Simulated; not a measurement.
# SiO2 (Cristobalite): a single-point run

Aim: the field gradients at the nuclei of SiO2 (Cristobalite), from a sound single-point run.

Program: an electronic-structure code. Level of theory: DFT, PBE, plane-wave PAW, default files, scalar-relativistic, frozen cores. These are calculated values, not measurements.

### 1 The system as given

It takes space group P4_12_12 (No. 92, tetragonal). Conventional cell: a = 4.599 Å, b = 4.599 Å, c = 6.130 Å, α = 90.00°, β = 90.00°, γ = 90.00°. Around Si (site symmetry 2) lie 4 O at 1.61 Å. Around O (site symmetry 1) lie 2 Si at 1.61 Å.

Coordinates:

```cif
data_structure
_symmetry_space_group_name_H-M 'P4_12_12'
_symmetry_Int_Tables_number 92
_cell_length_a 4.5990
_cell_length_b 4.5990
_cell_length_c 6.1300
_cell_angle_alpha 90.000
_cell_angle_beta 90.000
_cell_angle_gamma 90.000
_cell_volume 129.65
loop_
_atom_site_label
_atom_site_type_symbol
_atom_site_symmetry_multiplicity
_atom_site_Wyckoff_symbol
_atom_site_fract_x
_atom_site_fract_y
_atom_site_fract_z
_atom_site_occupancy
Si1 Si 4 a 0.33960 0.33960 0.00000 1
O1 O 8 b 0.22380 0.18000 0.21640 1
```

### 2 Input and run

File input.yaml:

```yaml
crystal:
  lattice:
    - [4.599, 0.0, 0.0]
    - [0.0, 4.599, 0.0]
    - [0.0, 0.0, 6.13]
  atoms:
    - { symbol: Si, position: [0.3396, 0.3396, 0.0] }
    - { symbol: Si, position: [0.1604, 0.8396, 0.25] }
    - { symbol: Si, position: [0.6604, 0.6604, 0.5] }
    - { symbol: Si, position: [0.8396, 0.1604, 0.75] }
    - { symbol: O, position: [0.2238, 0.18, 0.2164] }
    - { symbol: O, position: [0.32, 0.7238, 0.4664] }
    - { symbol: O, position: [0.7762, 0.82, 0.7164] }
    - { symbol: O, position: [0.68, 0.2762, 0.9664] }
    - { symbol: O, position: [0.7238, 0.32, 0.5336] }
    - { symbol: O, position: [0.82, 0.7762, 0.2836] }
    - { symbol: O, position: [0.2762, 0.68, 0.0336] }
    - { symbol: O, position: [0.18, 0.2238, 0.7836] }
kpoints:
  mp_grid: { grid: [5, 5, 4] }
scf:
  occupations: { method: fermi_dirac, width: 0.02 }
  max_iter: 100
hamiltonian:
  xc: pbe
  pseudopotentials: { kind: paw, frozen_core: stored }
output:
  forces: true
  stress: true
  populations: true
  efg: { quadrupole_moments_barn: { O: -0.02558 } }
basis:
  ecutwfc: "50 eV"
```

The run is started by

```console
$ dft run input.yaml --threads 1 --pin off --max-ram 3072MiB --backend cpu --events-out ev --progress --plain --runs-dir out
```

**Question.** How will this run end, and is anything wrong with its input?

The program finished normally, with warnings (cutoff below recommended). It gives a pressure of 260 GPa and a largest force of 23.9 eV/Å, which is large; a structure far from rest gives such values too, whatever the setting.

In the input, basis.ecutwfc is 50 eV. The basis cutoff is far too low: the plane waves can't represent the orbitals near the cores. The potentials' recommended cutoff is 420 eV.

Run again and compare: delete basis.ecutwfc (the default then holds).

Cost: of two timed runs behind this (inputs of 12 atoms), the shorter took 0.59 s of wall time and the longer 3.3 s, on one thread of AMD EPYC 9R45 (Zen 5). The hosts were shared, and the program was a development build.
